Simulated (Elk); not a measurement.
The system is TlBiTe2.

```
Bi Tl Te
1.0
     2.26333    1.30673    7.70588
    -2.26333    1.30673    7.70588
     0.00000   -2.61347    7.70588
Bi Tl Te
1 1 2
Cartesian
  0.0000 0.0000 11.5588
  0.0000 0.0000 0.0000
  0.0000 0.0000 5.7794
  0.0000 0.0000 17.3382
```

Base run:

| Property | Result |
| --- | --- |
| Program | Elk 11.2.3 (patched build) |
| Functional | TB-mBJ |
| Potentials or basis | APW+lo |
| rgkmax | 8 |
| k mesh | 7 × 7 × 7 |
| Occupations | fermi-dirac, width 0.05 eV |
| Spin | no spin polarisation |

Its results: band gap on the k mesh 0.54 eV, direct.

Task: The run is repeated on the same cell with these changes: functional from TB-mBJ to PBEsol. What comes out?

Result: Band gap on the k mesh 0.27 eV, direct.

Caveats: spin-orbit coupling is left out, which as a rule narrows the gap of such compounds by several tenths of an eV; some core charge leaks from the spheres; this is a model potential without an energy functional, so only levels have meaning (some runs).

Wall times with 4 atoms in the input: PBEsol band structure, 99 s; TB-mBJ band structure, 22 min. They ran on 4 threads of Arm Neoverse V1. Launch command: `OMP_NUM_THREADS=4 elk`. This isn't a like-for-like benchmark. The hosts were shared, so the times are rough.
